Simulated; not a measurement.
Set up this calculation, as the native input.

```yaml
Task: single point
Functional: PBEsol
Potentials_or_basis: all-electron LAPW, scalar-relativistic
Cutoff: 289 eV (chosen from the basis error)
Basis_error_allowed: 0.001 eV/atom
k_mesh: 7 × 7 × 7
Occupations: fermi-dirac, width 0.05 eV
Spin: no spin polarisation
```

AgPt3:

```
CELL_PARAMETERS angstrom
3.90000 0.00000 0.00000
0.00000 3.90000 0.00000
0.00000 0.00000 3.90000
ATOMIC_POSITIONS crystal
Pt 0.49508 0.49779 0.99349
Pt 0.50347 0.99422 0.50772
Pt 0.00295 0.49218 0.50020
Ag 0.99047 0.99869 0.99273
```

The cell isn't the ideal one: atoms moved at random, drawn with an rms of 0.05 Å.

These files were run (other wordings do the same):

input.yaml

```yaml
crystal:
  lattice:
    - [3.9, 0.0, 0.0]
    - [0.0, 3.9, 0.0]
    - [0.0, 0.0, 3.9]
  atoms:
    - { symbol: Pt, position: [0.49508, 0.497794, -0.006505] }
    - { symbol: Pt, position: [0.503467, -0.005784, 0.507723] }
    - { symbol: Pt, position: [0.002952, 0.49218, 0.500196] }
    - { symbol: Ag, position: [-0.009533, -0.001312, -0.007274] }
kpoints:
  mp_grid: { grid: [7, 7, 7] }
scf:
  occupations: { method: fermi_dirac, width: 0.05 }
hamiltonian:
  xc: pbesol
  pseudopotentials: { kind: all_electron, lapw: { basis_error: 0.001 } }
output:
  forces: true
  stress: true
  eigenvalues: true
  populations: true
```

Potentials or basis: all-electron LAPW, scalar-relativistic.

Launch:

```console
$ dft run input.yaml --threads 2 --pin off --max-ram 8192MiB --backend cpu --events-out ev --progress --plain --runs-dir out
```

Results of the run:

The pressure is 8.4 GPa and the largest force is 0.858 eV/Å. The band gap on the k mesh is none (metal or under the smearing width).

It took 8.8 min on 2 threads of Arm Neoverse V1, on a shared host, peak memory 2.1 GiB.
